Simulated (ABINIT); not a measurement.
HgS:

```
Hg S
1.0
     0.00000    2.92585    2.92585
     2.92585    0.00000    2.92585
     2.92585    2.92585    0.00000
Hg S
1 1
Direct
  0.00000 0.00000 0.00000
  0.75000 0.75000 0.75000
```

Measurements of this composition are mostly on another form, of space group No. 152.

Base run:

```yaml
Program: ABINIT 10.8.3 (patched build)
Functional: PBE
Potentials_or_basis: SPMS NC PBE v1.0
Cutoff: 707 eV
k_mesh: 8 × 8 × 8
Occupations: fermi-dirac, width 0.05 eV
Spin: no spin polarisation
```

Its results: band gap on the k mesh none (metal or under the smearing width); pressure 4.1 GPa.

Question: The run is repeated on the same cell with these changes: functional from PBE to AM05; potentials or basis from SPMS NC PBE v1.0 to PseudoDojo NC SR PBEsol v0.4.1 standard; cutoff from 707 eV to 898 eV. What comes out?

Answer: Band gap on the k mesh none (metal or under the smearing width); pressure 1.2 GPa.

Caveats: spin-orbit coupling is left out, which moves the levels of the heavy elements; the potentials were made for another functional, which shifts forces and pressure (some runs).

Wall times with 2 atoms in the input: PBE band structure, 82 s; AM05 band structure, 2.2 min. They ran on one thread of Intel Xeon 6975P-C (Granite Rapids). Launch command: `abinit run.abi > log 2>&1`. The times give a sense of scale, and aren't a controlled comparison. The hosts were shared with other jobs, which can slow a run.
